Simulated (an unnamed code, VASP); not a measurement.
# SiNi: VASP beside the unnamed code, part 3 of 3

Wanted: the spread between two codes on one cell, functional and k mesh. The structure shown comes from an earlier run, which isn't shown and may have moved the atoms alone.

VASP 6.6.1 and the unnamed code.

So far: The structure; the unnamed code: elastic constants, PBEsol; VASP: elastic constants, PBEsol.

**4. Differences**

Known differences besides the potentials themselves: the data sets hold 88 valence electrons in the unnamed code (on its default PAW (the set named soft_2) files) and 56 in VASP; the cutoff is 420 eV in the unnamed code and 600 eV in VASP; the unnamed code makes its cores anew for this functional, VASP keeps those of its PBE data sets; VASP takes each elastic constant from one size of strain, the unnamed code from those that its log lists. Total energies have different zeros and are not compared.

Both answers:

```csv
quantity,unnamed code,VASP,difference
C11 (GPa),206.5,213.5,-3.27 %
C22 (GPa),206.5,213.5,-3.27 %
C33 (GPa),206.5,213.5,-3.27 %
C12 (GPa),197.7,194.3,+1.76 %
C13 (GPa),197.7,194.3,+1.72 %
C23 (GPa),197.7,194.3,+1.76 %
C44 (GPa),63.4,62.4,+1.70 %
C55 (GPa),63.4,62.4,+1.70 %
C66 (GPa),63.4,62.4,+1.70 %
```

**5. Summary of results**

* difference in C11 (elastic constants, PBEsol): -3.3 %

The difference in C11 is -3.3 % (elastic constants, PBEsol), within the 5 % picked in this series as the mark of a large difference. The data sets hold unlike numbers of valence electrons (88 in the unnamed code and 56 in VASP), so part of the differences may come from the potentials. VASP runs on this material, other cells and data sets included, that failed, so that no pair exists: elastic constants, PBEsol (crashed). How closely two codes agree says nothing of how well the functional describes the real material.

What the underlying runs cost (PBEsol, SiNi, 8 atoms, k-mesh 6×6×6), on shared hosts:

| program | run | cutoff | hardware | wall time |
| --- | --- | --- | --- | --- |
| VASP | finite displacements and strains | 600 eV | 2 MPI ranks of AMD EPYC 9R45 (Zen 5) | not given |
| unnamed code | elastic constants | 420 eV | 8 threads of Intel Xeon at 2.70GHz | 2 min |

[Lines on the potential files, build, host, timing and source positions are cut from VASP's logs without a mark.]

[Logs are printed without paths, hosts, clocks, repeated set-up lines and the standing remarks that a program may print on its own settings, such as how far it seeks lower states.]

[Hosts, paths, dates, database ids (printed as entryN), source tags and the programs' standing remarks are cut or masked in the printed files.]

[VASP runs that did not converge can be left out without a line of their own.]
